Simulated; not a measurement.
This script for an SCF with some post-processing of SbAs, space group R3m with the Python package of the program (0.2.0) holds a mistake.

The script, `analyse_sbas.py`:
```python
from dataclasses import dataclass
from pathlib import Path

import dft as az
import numpy as np
from pymatgen.core import Structure
from scipy.ndimage import map_coordinates


@dataclass
class RunConfig:
    smearing: str = "Fixed"
    scf_tol: float = 1e-07


settings = RunConfig()

structure = (
    az.Lattice.from_parameters(4.065428, 4.065428, 11.149783, alpha=90, beta=90, gamma=120)
    .space_group(160)
    .atom("Sb", [2 / 3, 1 / 3, 0.104235])
    .atom("As", [0.0, 0.0, 0.2291])
    .primitive()
)

calculation = (
    structure.calculation()
    .functional(az.Functional.LDA)
    .pseudopotentials("paw")
    .basis(35 * az.Ry)
    .kpoints(6, center="gamma")
    .occupations(settings.smearing)
    .scf(tolerance=settings.scf_tol)
    .density()
    .electron_localization_function()
    .output_files(volumetric_format="npy")
    .bader_charges()
    .density_of_states(energy_step=0.05, projected=True)
    .band_table()
)
planned = calculation.session().plan(threads=1)
facts = planned.describe()
print("plan:", facts["n_bands"], "bands,", len(facts["kpoints_frac"]), "k-points, plane waves", facts["n_pw_range"], "grid", facts["fft_dense"])
res = planned.execute()
rep = res.report

print("%-22s %14.5f eV" % ("F = E - TS", rep["free_energy_ev"]))
print("%-22s %14.5f eV" % ("E", rep["internal_energy_ev"]))
print("%-22s %14.5f eV" % ("Harris-Foulkes", rep["harris_foulkes_ev"]))
print("%-22s %14.5f eV" % ("Fermi level", rep["fermi_energy_ev"]))

folder = Path(res.write_results("elf"))
elf = np.load(folder / "elf.npy")
peak = np.unravel_index(elf.argmax(), elf.shape)
print(f"largest ELF {elf.max():.3f} at grid fractions", np.round(np.array(peak) / elf.shape, 3))
for level in (0.2, 0.5, 0.7, 0.8, 0.9):
    print(f"share of the cell with ELF over {level}: {np.mean(elf > level):.3f}")

charges = res.bader_charges()
for atom in charges.atoms:
    print(f"Bader charge {atom.symbol:2s} {atom.partial_charge_e:+.3f} e")

dos = res.density_of_states()
energy = np.asarray(dos.energies_ev) - dos.fermi_ev
projected = res.projected_density_of_states()
step = energy[1] - energy[0]
for index, site in enumerate(projected.sites):
    for shell in site.shells:
        curve = sum(np.sum(part.g_bin_mean_per_ev, axis=0) for part in shell.curves)
        print(f"site {index} {site.species:2s} {shell.label:3s} filled {curve[energy <= 0].sum() * step:7.3f}  at E_F {np.interp(0, energy, curve):7.3f} /eV")

eps, occ = np.array(rep["eigenvalues_ev"]), np.array(rep["occupations"])
wk = np.tile(rep["kweights"], len(eps) // len(rep["kweights"]))
print(f"sum of w f eps = {wk @ (eps * occ).sum(axis=1):.4f} eV, reported band energy {rep['components']['e_band']:.4f} eV")

levels = np.array(rep["eigenvalues_ev"])
filled = round(rep["n_electrons"] / 2)
top, bottom = levels[:, filled - 1], levels[:, filled]
print("top of band", filled, "at k =", rep["kpoints_frac"][top.argmax()], f"{top.max():.4f} eV")
print("bottom of band", filled + 1, "at k =", rep["kpoints_frac"][bottom.argmin()], f"{bottom.min():.4f} eV")
print(f"gap by band count {bottom.min() - top.max():.3f} eV, least direct gap {(bottom - top).min():.3f} eV")

final = Structure(res.lattice.cell_ang, [s.symbol for s in res.lattice.sites], [s.position_frac for s in res.lattice.sites])
rho = res.density()
total = sum(channel.density_e_per_ang3 for channel in rho.channels[:2])
grid_cell = np.asarray(rho.fft_grid_basis) @ res.lattice.cell_ang
partner = min(final.get_neighbors(final[0], 5.0), key=lambda n: n.nn_distance)
line = np.linspace(final[0].coords, partner.coords, 13)
points = (line @ np.linalg.inv(grid_cell)) * rho.dims
values = map_coordinates(total, points.T, order=3, mode="grid-wrap")
print(f"from {final[0].specie} to {partner.specie}, {partner.nn_distance:.3f} A")
for t, value in zip(np.linspace(0, partner.nn_distance, 13), values):
    print(f"{t:7.3f} A  {value:9.4f} e/A^3")
```

Output of `python analyse_sbas.py`:
```text
plan: 19 bands, 32 k-points, plane waves [1244, 1286] grid [32, 32, 32]
RunWarning: iter 1: σ=0 fill of 15 bands saw a band overlap (occupied 9.4593 eV > unoccupied 9.3589 eV) — on an unconverged iterate often a transient of an unconverged empty band; one that stands at the close is told there (band_overlap_at_count); if the run [...]
RunWarning: the bands overlap at the fill by count (15 filled at each k-point of a channel): the highest filled level, 9.466837 eV at k-index 14, stands 0.1056 eV over the lowest empty one, 9.361246 eV at k-index 3, so that a fill of the lowest levels lies [...]
F = E - TS               -11109.49491 eV
E                        -11109.49491 eV
Harris-Foulkes           -11109.49491 eV
Fermi level                   9.46684 eV
largest ELF 0.756 at grid fractions [0.312 0.312 0.312]
share of the cell with ELF over 0.2: 0.684
share of the cell with ELF over 0.5: 0.217
share of the cell with ELF over 0.7: 0.014
share of the cell with ELF over 0.8: 0.000
share of the cell with ELF over 0.9: 0.000
Bader charge Sb +0.354 e
Bader charge As -0.354 e
site 0 Sb 5S  filled   1.803  at E_F   0.000 /eV
site 0 Sb 5P  filled   2.901  at E_F   0.001 /eV
site 0 Sb 4D  filled   9.997  at E_F   0.000 /eV
site 1 As 4S  filled   1.823  at E_F   0.000 /eV
site 1 As 4P  filled   3.410  at E_F   0.002 /eV
site 1 As 3D  filled   9.999  at E_F   0.000 /eV
sum of w f eps = -424.3582 eV, reported band energy -424.3582 eV
top of band 15 at k = [0.16666666666666666, 0.16666666666666666, 0.3333333333333333] 9.4668 eV
bottom of band 16 at k = [0.0, 0.0, -0.5] 9.3612 eV
gap by band count -0.106 eV, least direct gap 0.283 eV
from Sb to As, 2.729 A
  0.000 A    23.0019 e/A^3
  0.227 A    16.9236 e/A^3
  0.455 A     6.9647 e/A^3
  0.682 A     2.0198 e/A^3
  0.910 A     0.7598 e/A^3
  1.137 A     0.4663 e/A^3
  1.365 A     0.3970 e/A^3
  1.592 A     0.4565 e/A^3
  1.819 A     0.6781 e/A^3
  2.047 A     1.8696 e/A^3
  2.274 A     8.0719 e/A^3
  2.502 A    23.3434 e/A^3
  2.729 A    33.7290 e/A^3
```
(Warnings from the package without file and line, shortened.)

No error stopped it. What is wrong with the input all the same?

The fault: fixed occupations, though the bands overlap at this level of theory. The change:

Script `analyse_sbas.py`:
```python
from dataclasses import dataclass
from pathlib import Path

import dft as az
import numpy as np
from pymatgen.core import Structure
from scipy.ndimage import map_coordinates


@dataclass
class RunConfig:
    smearing: str = "fermi_dirac"
    sigma: float = 0.05
    scf_tol: float = 1e-07


settings = RunConfig()

structure = (
    az.Lattice.from_parameters(4.065428, 4.065428, 11.149783, alpha=90, beta=90, gamma=120)
    .space_group(160)
    .atom("Sb", [2 / 3, 1 / 3, 0.104235])
    .atom("As", [0.0, 0.0, 0.2291])
    .primitive()
)

calculation = (
    structure.calculation()
    .functional(az.Functional.LDA)
    .pseudopotentials("paw")
    .basis(35 * az.Ry)
    .kpoints(6, center="gamma")
    .occupations(settings.smearing, width=settings.sigma)
    .scf(tolerance=settings.scf_tol)
    .density()
    .electron_localization_function()
    .output_files(volumetric_format="npy")
    .bader_charges()
    .density_of_states(energy_step=0.05, projected=True)
    .band_table()
)
planned = calculation.session().plan(threads=1)
facts = planned.describe()
print("plan:", facts["n_bands"], "bands,", len(facts["kpoints_frac"]), "k-points, plane waves", facts["n_pw_range"], "grid", facts["fft_dense"])
res = planned.execute()
rep = res.report

print("%-22s %14.5f eV" % ("F = E - TS", rep["free_energy_ev"]))
print("%-22s %14.5f eV" % ("E", rep["internal_energy_ev"]))
print("%-22s %14.5f eV" % ("Harris-Foulkes", rep["harris_foulkes_ev"]))
print("%-22s %14.5f eV" % ("Fermi level", rep["fermi_energy_ev"]))

folder = Path(res.write_results("elf"))
elf = np.load(folder / "elf.npy")
peak = np.unravel_index(elf.argmax(), elf.shape)
print(f"largest ELF {elf.max():.3f} at grid fractions", np.round(np.array(peak) / elf.shape, 3))
for level in (0.2, 0.5, 0.7, 0.8, 0.9):
    print(f"share of the cell with ELF over {level}: {np.mean(elf > level):.3f}")

charges = res.bader_charges()
for atom in charges.atoms:
    print(f"Bader charge {atom.symbol:2s} {atom.partial_charge_e:+.3f} e")

dos = res.density_of_states()
energy = np.asarray(dos.energies_ev) - dos.fermi_ev
projected = res.projected_density_of_states()
step = energy[1] - energy[0]
for index, site in enumerate(projected.sites):
    for shell in site.shells:
        curve = sum(np.sum(part.g_bin_mean_per_ev, axis=0) for part in shell.curves)
        print(f"site {index} {site.species:2s} {shell.label:3s} filled {curve[energy <= 0].sum() * step:7.3f}  at E_F {np.interp(0, energy, curve):7.3f} /eV")

eps, occ = np.array(rep["eigenvalues_ev"]), np.array(rep["occupations"])
wk = np.tile(rep["kweights"], len(eps) // len(rep["kweights"]))
print(f"sum of w f eps = {wk @ (eps * occ).sum(axis=1):.4f} eV, reported band energy {rep['components']['e_band']:.4f} eV")

levels = np.array(rep["eigenvalues_ev"])
filled = round(rep["n_electrons"] / 2)
top, bottom = levels[:, filled - 1], levels[:, filled]
print("top of band", filled, "at k =", rep["kpoints_frac"][top.argmax()], f"{top.max():.4f} eV")
print("bottom of band", filled + 1, "at k =", rep["kpoints_frac"][bottom.argmin()], f"{bottom.min():.4f} eV")
print(f"gap by band count {bottom.min() - top.max():.3f} eV, least direct gap {(bottom - top).min():.3f} eV")

final = Structure(res.lattice.cell_ang, [s.symbol for s in res.lattice.sites], [s.position_frac for s in res.lattice.sites])
rho = res.density()
total = sum(channel.density_e_per_ang3 for channel in rho.channels[:2])
grid_cell = np.asarray(rho.fft_grid_basis) @ res.lattice.cell_ang
partner = min(final.get_neighbors(final[0], 5.0), key=lambda n: n.nn_distance)
line = np.linspace(final[0].coords, partner.coords, 13)
points = (line @ np.linalg.inv(grid_cell)) * rho.dims
values = map_coordinates(total, points.T, order=3, mode="grid-wrap")
print(f"from {final[0].specie} to {partner.specie}, {partner.nn_distance:.3f} A")
for t, value in zip(np.linspace(0, partner.nn_distance, 13), values):
    print(f"{t:7.3f} A  {value:9.4f} e/A^3")
```

With that change:

Running `python analyse_sbas.py` prints:
```text
plan: 19 bands, 32 k-points, plane waves [1244, 1286] grid [32, 32, 32]
F = E - TS               -11109.49988 eV
E                        -11109.49750 eV
Harris-Foulkes           -11109.49988 eV
Fermi level                   9.47569 eV
largest ELF 0.758 at grid fractions [0.312 0.312 0.312]
share of the cell with ELF over 0.2: 0.684
share of the cell with ELF over 0.5: 0.218
share of the cell with ELF over 0.7: 0.014
share of the cell with ELF over 0.8: 0.000
share of the cell with ELF over 0.9: 0.000
Bader charge Sb +0.357 e
Bader charge As -0.357 e
site 0 Sb 5S  filled   1.804  at E_F   0.000 /eV
site 0 Sb 5P  filled   2.901  at E_F   0.001 /eV
site 0 Sb 4D  filled   9.997  at E_F   0.000 /eV
site 1 As 4S  filled   1.823  at E_F   0.000 /eV
site 1 As 4P  filled   3.410  at E_F   0.002 /eV
site 1 As 3D  filled   9.999  at E_F   0.000 /eV
sum of w f eps = -424.4531 eV, reported band energy -424.4531 eV
top of band 15 at k = [0.16666666666666666, 0.16666666666666666, 0.3333333333333333] 9.4659 eV
bottom of band 16 at k = [0.0, 0.0, -0.5] 9.3629 eV
gap by band count -0.103 eV, least direct gap 0.286 eV
from Sb to As, 2.729 A
  0.000 A    23.0013 e/A^3
  0.227 A    16.9239 e/A^3
  0.455 A     6.9653 e/A^3
  0.682 A     2.0197 e/A^3
  0.910 A     0.7592 e/A^3
  1.137 A     0.4659 e/A^3
  1.365 A     0.3969 e/A^3
  1.592 A     0.4566 e/A^3
  1.819 A     0.6780 e/A^3
  2.047 A     1.8691 e/A^3
  2.274 A     8.0716 e/A^3
  2.502 A    23.3446 e/A^3
  2.729 A    33.7308 e/A^3
```

Absolute energies stand on the zero of these potentials, so only differences at equal settings mean something. A total without «per atom» is that of the cell as typed. For a metal this k-point mesh is coarse: on a finer one energies can move by several to tens of meV an atom and pressures by half a GPa or more, differences at one mesh by less. Only differences from the Fermi energy are physical; the zero of the scale is a convention. Projections exist only for the shells that the potentials hold, some of them semicore, and samples at single energies can miss narrow peaks. A gap by band count of zero or less means overlapping bands, a metal. Semilocal functionals can close the gap of narrow semiconductors, so an overlap this small needn't be real. Grid values close to the nuclei reflect the PAW or pseudopotential construction, not the all-electron fields. This cell is a computed structure, which may not be the phase found in nature. Levels are Kohn-Sham eigenvalues on this mesh, without spin-orbit coupling. The computed bands are complete only to about 4.7 eV above the Fermi level; beyond that the density of states is undercounted. It ran for 17 s on 1 thread of Arm Neoverse V2, with other jobs on the host, peak memory 0.45 GiB.

(Lines on the test bed's own set-up are left out of the output.)
